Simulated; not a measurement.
# CuS: the band gap up the ladder of functionals

Aim: see whether the known phase of CuS (Cmcm) with 12 atoms a cell has a gap and how its size depends on the level of theory: PBE, r2SCAN.

Program: an electronic-structure code. PAW datasets, plane waves. Calculated at 0 K for a non-magnetic cell.

**1. Starting point**

The cell was relaxed beforehand with r2SCAN.

The symmetry is Cmcm (No. 63, orthorhombic); conventional cell a = 3.758 Å, b = 6.554 Å, c = 16.316 Å, 16.74 Å³ an atom. Near Cu stand 3 S at 2.17–2.18 Å; near Cu stand 4 S at 2.28–2.34 Å; near S stand 5 Cu at 2.17–2.34 Å; near S stand 1 S at 2.10 Å and 3 Cu at 2.28–2.30 Å.

As a file:

```cif
data_structure
_symmetry_space_group_name_H-M 'Cmcm'
_symmetry_Int_Tables_number 63
_cell_length_a 3.7577
_cell_length_b 6.5536
_cell_length_c 16.3163
_cell_angle_alpha 90.000
_cell_angle_beta 90.000
_cell_angle_gamma 90.000
_cell_volume 401.82
loop_
_atom_site_label
_atom_site_type_symbol
_atom_site_symmetry_multiplicity
_atom_site_Wyckoff_symbol
_atom_site_fract_x
_atom_site_fract_y
_atom_site_fract_z
_atom_site_occupancy
Cu1 Cu 4 c 0.00000 0.37042 0.25000 1
Cu2 Cu 8 f 0.00000 0.33845 0.60736 1
S1 S 4 c 0.00000 0.29811 0.75000 1
S2 S 8 f 0.00000 0.00415 0.56440 1
```

**2. PBE bands along the symmetry lines**

input.yaml reads:

```yaml
crystal:
  lattice:
    - [1.8788669459, -3.2768229396, 0.0]
    - [1.8788669459, 3.2768229396, 0.0]
    - [0.0, 0.0, 16.3163051129]
  atoms:
    - { symbol: Cu, position: [0.6295770594, 0.3704229406, 0.75] }
    - { symbol: Cu, position: [0.3704229406, 0.6295770594, 0.25] }
    - { symbol: Cu, position: [0.6615509727, 0.3384490273, 0.1073592967] }
    - { symbol: Cu, position: [0.3384490273, 0.6615509727, 0.6073592967] }
    - { symbol: Cu, position: [0.3384490273, 0.6615509727, 0.8926407033] }
    - { symbol: Cu, position: [0.6615509727, 0.3384490273, 0.3926407033] }
    - { symbol: S, position: [0.7018860781, 0.2981139219, 0.25] }
    - { symbol: S, position: [0.2981139219, 0.7018860781, 0.75] }
    - { symbol: S, position: [0.9958497498, 0.0041502502, 0.0643953552] }
    - { symbol: S, position: [0.0041502502, 0.9958497498, 0.5643953552] }
    - { symbol: S, position: [0.0041502502, 0.9958497498, 0.9356046448] }
    - { symbol: S, position: [0.9958497498, 0.0041502502, 0.4356046448] }
kpoints:
  mp_grid: { grid: [12, 12, 2] }
  band_path:
    path:
      - [[0.0, 0.0, 0.0], [-0.5, 0.5, 1.657995002106e-33], [-0.3321913493439, 0.6678086506561, 2.44576418559e-18]]
      - [[0.3321913493439, 0.3321913493439, 4.8415960787e-18], [0.0, 0.0, 0.0], [-3.710409921517e-36, -4.759431231094e-36, 0.5], [0.3321913493439, 0.3321913493439, 0.5]]
      - [[-0.3321913493439, 0.6678086506561, 0.5], [-0.5, 0.5, 0.5], [-0.5, 0.5, 1.657995002106e-33]]
      - [[0.0, 0.0, 0.0], [-5.881166465429e-17, 0.5, 3.643680132145e-18], [-5.876336040539e-17, 0.5, 0.5], [-3.710409921517e-36, -4.759431231094e-36, 0.5], [-0.5, 0.5, 0.5]]
    npoints: 10
hamiltonian:
  xc: pbe
scf:
  occupations: { method: fermi_dirac, width: 0.02 }
  n_extra_bands: 7
output:
  forces: true
  stress: true
  eigenvalues: true
```

The run is started by

```
$ dft run input.yaml --threads 4 --pin off --max-ram 7372MiB --backend cpu --events-out ev --progress --plain --runs-dir out
```

Log:

```text
Warning: RAYON_NUM_THREADS=4 ignored (pool sized by the plan → 4); use --threads N
scf.n_extra_bands = 7 over 75 filled bands (N_el = 150.0): the run solves 82 bands
Engine: dft, aarch64-unknown-linux-gnu
Pseudopotentials: kind: paw
Pseudopotential: Cu, paw, valence charge 19, recommended cutoff 420 eV (normal), Cu.paw
Pseudopotential: S, paw, valence charge 6, recommended cutoff 420 eV (normal), S.paw
Functional definition: PBE
  parameter kappa = 0.804
  parameter beta = 0.06672455060314922
  exchange = pbe_x(kappa = kappa, mu = beta*pi^2/3)
  correlation = pbe_c(beta = beta)
Crystal: 12 atoms, lattice volume = 200.910 Å³
Basis set: ecut = 420 eV, 3923 PW (Γ), exchange–correlation on 54×54×240 points (8 copies of the dense FFT grid, shifted against one another)
Bands: 82, of which v1, the nominal top of the filled ones, is band 75 counted from 1 (74 counted from 0)
Symmetry: 8 space group operations
Space group: Cmcm (ITA 63), of the structure as read, at distance tolerance 5.9e-5 Å
k-points: 86 of 288
Non-local potential: Cu, projectors of the file, l = 0: 3, l = 1: 2, l = 2: 3, l = 3: 1
Non-local potential: S, projectors of the file, l = 0: 2, l = 1: 2, l = 2: 2
PAW form: soft (Blöchl's): semilocal exchange-correlation on the pseudo side does not see the compensation charge
PAW one-centre angular grid: Cu, 590 points (default); XC on 64 Gauss nodes
PAW one-centre angular grid: S, 110 points (default); XC on 64 Gauss nodes
Initial density: superposition of atomic densities (neutral atoms: chi_scale 0, normalization atom), corrected by the library's trained network
Initial wavefunctions: pseudopotential atomic-orbital guess
Functional: x = pbe(κ = 0.804, μ = 0.2195149727645171), c = pbe(β = 0.06672455060314922)
SCF iter   1: F=—  HF=-45165.818808 eV  |F-HF|=—  |Δ(HF+E_count)|=         —  Δρ=8.33e-3  dr2=2.69e-1  ethr=1.77e-3  ⟨swp⟩=6.0  Hψ=28410  notcnv=0
preconditioner: auto → LDOS  [metal: Δε(μ)=0.011 eV  Ē_g=7.159 eV  σ=0.020 eV  W_gap=0.13  n_scr=66 (ndim 8)  ℏωp=26.5 eV  f_vac=0.041  D(μ)=3.40/eV (n_scr^D=8)  β→1.0]
SCF iter   2: F=—  HF=-45165.793149 eV  |F-HF|=—  |Δ(HF+E_count)|=   2.57e-2  Δρ=2.59e-3  dr2=1.36e-2  ethr=1.80e-4  ⟨swp⟩=2.7  Hψ=9155  notcnv=0  defer=165
SCF iter   3: F=—  HF=-45165.795931 eV  |F-HF|=—  |Δ(HF+E_count)|=   2.78e-3  Δρ=3.30e-3  dr2=1.94e-2  ethr=9.05e-6  ⟨swp⟩=3.0  Hψ=13896  notcnv=0  defer=165
SCF iter   4: F=—  HF=-45165.792267 eV  |F-HF|=—  |Δ(HF+E_count)|=   3.66e-3  Δρ=6.74e-4  dr2=5.22e-4  ethr=9.05e-6  ⟨swp⟩=2.0  Hψ=11233  notcnv=0  defer=165
SCF iter   5: F=—  HF=-45165.792180 eV  |F-HF|=—  |Δ(HF+E_count)|=   8.70e-5  Δρ=3.16e-4  dr2=1.53e-4  ethr=3.48e-7  ⟨swp⟩=2.0  Hψ=12845  notcnv=0  defer=165
SCF iter   6: F=—  HF=-45165.792170 eV  |F-HF|=—  |Δ(HF+E_count)|=   9.89e-6  Δρ=6.96e-5  dr2=8.74e-6  ethr=1.02e-7  ⟨swp⟩=2.0  Hψ=9453  notcnv=0  defer=165
SCF iter   7: F=—  HF=-45165.792278 eV  |F-HF|=—  |Δ(HF+E_count)|=   1.08e-4  Δρ=2.47e-5  dr2=7.74e-7  ethr=5.83e-9  ⟨swp⟩=2.0  Hψ=10831  notcnv=0  defer=165
SCF iter   8: F=-45165.792278 eV  HF=-45165.792278 eV  |F-HF|=9.44e-8  |Δ(HF+E_count)|=   3.50e-8  Δρ=7.69e-6  dr2=9.28e-8  ethr=6.67e-11  ⟨swp⟩=8.3  Hψ=30549  notcnv=0
SCF 1 converged in 8 iterations: F = -45165.792278 eV  dr2 = 9.28e-8
NSCF: frozen V_eff on 114 k-points
SCF converged after 8 iterations
Free energy (F): -45165.792278 eV
Harris-Foulkes:  -45165.792278 eV  (|F-HF|=9.44e-8)
Internal energy: -45165.786746 eV  (E = F + TS)
E sigma→0 (E₀):  -45165.789512 eV
Entropy (-TS):   -0.005532 eV (-0.461 meV/atom)
Fermi energy:    9.439615 eV
--- Per-component energies (eV) ---
  E_band       = -2876.231374
  E_kinetic    = 2443.412922
  E_local      = -33513.229325  (includes V_loc(G=0)·N_el)
  E_nonlocal   = 2534.121219
  E_hartree    = 14824.014859
  E_xc         = -1116.732448
  E_vxc        = -1214.002104  (∫ρ·V_xc dr)
  E_paw        = -13597.830225  (= ΣΔE_a)
  E_vpaw       = -2774.598801  (= ΣTr[D̂ρ^β])
  E_aug_tail   = 0.001698  (compensation charges beyond the density's cutoff)
  E_ewald      = -16739.545445
  E_smearing   = -0.005532  (= −TS)
  E_closure    = 0.000000  (closes the sum)
  Σ components = -45165.792278   (vs F -45165.792278, Δ=0.00e0)
--- Forces (eV/Å), atoms counted from 1 ---
  atom   1  Cu     0.00000000    -0.00056071     0.00000000
  atom   2  Cu     0.00000000     0.00056071     0.00000000
  atom   3  Cu     0.00000000     0.00197367     0.00837565
  atom   4  Cu     0.00000000    -0.00197367     0.00837565
  atom   5  Cu     0.00000000    -0.00197367    -0.00837565
  atom   6  Cu     0.00000000     0.00197367    -0.00837565
  atom   7  S      0.00000000    -0.03437376     0.00000000
  atom   8  S      0.00000000     0.03437376     0.00000000
  atom   9  S      0.00000000     0.01500607     0.10744227
  atom  10  S      0.00000000    -0.01500607     0.10744227
  atom  11  S      0.00000000    -0.01500607    -0.10744227
  atom  12  S      0.00000000     0.01500607    -0.10744227
  max |Σ_I F_I| component: 2.78e-17 eV/Å
--- Stress (GPa, compression-positive) ---
        2.465605       0.000000       0.000000
        0.000000       2.432014       0.000000
        0.000000       0.000000       2.377374
  P = ⅓ Tr σ = 2.4250 GPa (24.250 kbar)
--- Band table (eV; the first three rows and the last of 86) ---
  k-point 0: bands = ["-102.8267", "-102.8267", "-102.7994", "-102.7994", "-102.7994", "-102.7994", "-60.2989", "-60.2989", "-60.2714", "-60.2714", "-60.2070", "-60.2070", "-60.2070", "-60.2069", "-60.2012", "-60.2012", "-60.2012", "-60.2012", "-60.1528", "-60.1527", "-60.1527", "-60.1527", "-60.0696", "-60.0696", "-6.4299", "-6.4043", "-4.7294", "-4.5921", "-3.1675", "-2.9805", "2.4101", "2.9118", "4.1991", "4.5102", "4.5228", "4.5324", "4.5644", "4.6458", "4.6711", "4.6818", "4.6912", "4.6963", "5.4827", "5.5033", "5.5053", "5.5086", "6.8130", "6.8453", "6.9375", "6.9496", "6.9797", "7.0120", "7.0260", "7.0300", "7.0530", "7.0924", "7.1113", "7.1167", "7.1380", "7.2172", "7.2229", "7.2940", "7.7218", "8.5723", "8.6976", "8.7246", "8.7523", "8.7558", "9.8045", "9.8933", "10.0507", "10.1574", "10.1960", "10.2072", "10.3111", "10.4528", "10.4565", "11.5216", "11.5506", "11.9040", "12.3509", "13.0496"]
  k-point 1: bands = ["-102.8267", "-102.8267", "-102.7994", "-102.7994", "-102.7994", "-102.7994", "-60.2989", "-60.2989", "-60.2714", "-60.2714", "-60.2070", "-60.2070", "-60.2070", "-60.2070", "-60.2012", "-60.2012", "-60.2012", "-60.2012", "-60.1528", "-60.1528", "-60.1527", "-60.1527", "-60.0696", "-60.0696", "-6.4173", "-6.4173", "-4.6637", "-4.6637", "-3.0715", "-3.0715", "2.6289", "2.6289", "4.4688", "4.4688", "4.5289", "4.5289", "4.5456", "4.5456", "4.6712", "4.6712", "4.6766", "4.6766", "5.4941", "5.4941", "5.5059", "5.5059", "6.8267", "6.8267", "6.9495", "6.9495", "6.9979", "6.9979", "7.0394", "7.0394", "7.0785", "7.0785", "7.1258", "7.1258", "7.1466", "7.1466", "7.2227", "7.2227", "8.1090", "8.1090", "8.7258", "8.7258", "8.7382", "8.7382", "9.9044", "9.9044", "9.9796", "9.9796", "10.3633", "10.3633", "10.3780", "10.3780", "11.0016", "11.0016", "11.5569", "11.5569", "12.8386", "12.8386"]
  k-point 2: bands = ["-102.8267", "-102.8267", "-102.7994", "-102.7994", "-102.7994", "-102.7994", "-60.2990", "-60.2990", "-60.2714", "-60.2714", "-60.2070", "-60.2070", "-60.2070", "-60.2070", "-60.2012", "-60.2012", "-60.2012", "-60.2012", "-60.1528", "-60.1527", "-60.1527", "-60.1527", "-60.0696", "-60.0696", "-6.3974", "-6.3731", "-4.6843", "-4.5527", "-3.1268", "-2.9474", "2.4480", "2.9323", "4.1883", "4.4572", "4.4853", "4.4866", "4.5125", "4.5704", "4.6120", "4.6674", "4.6812", "4.7567", "5.4516", "5.4567", "5.5248", "5.5326", "6.7976", "6.8302", "6.9185", "6.9389", "6.9522", "7.0032", "7.0107", "7.0290", "7.0716", "7.0938", "7.1261", "7.1349", "7.1418", "7.2070", "7.2362", "7.4175", "7.6713", "8.3570", "8.5361", "8.6347", "8.6888", "8.7337", "9.4896", "9.6561", "9.7356", "9.9206", "9.9452", "10.0886", "10.0958", "10.3502", "10.5109", "11.8927", "11.8984", "11.9355", "12.6984", "13.3649"]
  k-point 85: bands = ["-102.8267", "-102.8267", "-102.7994", "-102.7994", "-102.7994", "-102.7994", "-60.2995", "-60.2995", "-60.2715", "-60.2715", "-60.2074", "-60.2074", "-60.2074", "-60.2074", "-60.2013", "-60.2013", "-60.2013", "-60.2013", "-60.1527", "-60.1527", "-60.1527", "-60.1527", "-60.0696", "-60.0696", "-5.9034", "-5.9034", "-3.9270", "-3.9270", "-2.4905", "-2.4905", "2.7774", "2.7774", "2.9912", "2.9912", "3.8348", "3.8348", "4.2310", "4.2310", "4.6696", "4.6696", "5.1301", "5.1301", "5.2202", "5.2202", "5.9410", "5.9410", "6.6510", "6.6510", "6.7342", "6.7342", "6.8001", "6.8001", "6.8400", "6.8400", "7.0207", "7.0207", "7.0494", "7.0494", "7.1125", "7.1125", "7.1567", "7.1567", "7.1848", "7.1848", "7.5056", "7.5056", "7.6615", "7.6615", "7.9830", "7.9830", "8.2700", "8.2700", "8.7729", "8.7729", "9.0214", "9.0214", "11.2611", "11.2611", "12.7481", "12.7481", "13.2738", "13.2738"]
```

Wall time 39 s (4 threads of Arm Neoverse V1, shared host); peak memory 1.3 GiB.

Band energies at the special points (eV, zero at the top of v, the last band that the electrons fill by count):

| point | v−1 | v | c | c+1 |
| --- | --- | --- | --- | --- |
| Γ | -0.23 | -0.13 | 0.01 | 0.02 |
| Y | -1.67 | -1.33 | -1.28 | 0.54 |
| C_0 | -2.00 | -1.67 | -1.60 | 1.09 |
| Σ_0 | -2.00 | -1.67 | -1.60 | 1.09 |
| Z | -0.07 | -0.06 | -0.06 | 0.56 |
| A_0 | -2.16 | -1.53 | -1.53 | 1.23 |
| E_0 | -2.16 | -1.53 | -1.53 | 1.23 |
| T | -1.66 | -1.42 | -1.42 | 0.82 |
| S | -1.77 | -1.39 | -1.38 | 0.89 |
| R | -1.76 | -1.51 | -1.51 | 1.00 |

Bands v and c along the path (eV from the top of v):

```
distance (1/Å)  point      v      c
          0.00      Γ  -0.13   0.01
          0.38         -0.76  -0.44
          0.77         -1.53  -1.16
          0.96      Y  -1.33  -1.28
          1.07         -1.37  -1.32
          1.30         -1.79  -1.37
          1.52    C_0  -1.67  -1.60
          1.52    Σ_0  -1.67  -1.60
          1.85         -1.77  -1.71
          2.30         -0.72  -0.48
          2.63      Γ  -0.13   0.01
          2.65         -0.12   0.01
          2.73         -0.01   0.00
          2.80         -0.06  -0.05
          2.82      Z  -0.06  -0.06
          3.16         -0.58  -0.58
          3.60         -1.57  -1.57
          3.93    A_0  -1.53  -1.53
          3.93    E_0  -1.53  -1.53
          4.16         -1.53  -1.53
          4.38         -1.49  -1.49
          4.50      T  -1.42  -1.42
          4.53         -1.47  -1.37
          4.61         -1.40  -1.30
          4.69      Y  -1.33  -1.28
          4.69      Γ  -0.13   0.01
          4.98         -0.57  -0.29
          5.36         -1.40  -1.11
          5.65      S  -1.39  -1.38
          5.67         -1.39  -1.39
          5.75         -1.48  -1.42
          5.82         -1.53  -1.49
          5.84      R  -1.51  -1.51
          6.13         -1.23  -1.23
          6.52         -0.39  -0.39
          6.81      Z  -0.06  -0.06
          6.90         -0.10  -0.10
          7.29         -0.77  -0.77
          7.67         -1.38  -1.38
          7.77      T  -1.42  -1.42
```

PBE: no gap; the band counted as the lowest empty one dips 1.71 eV below the top of the last filled one.

(Continued in part 2 of 2.)
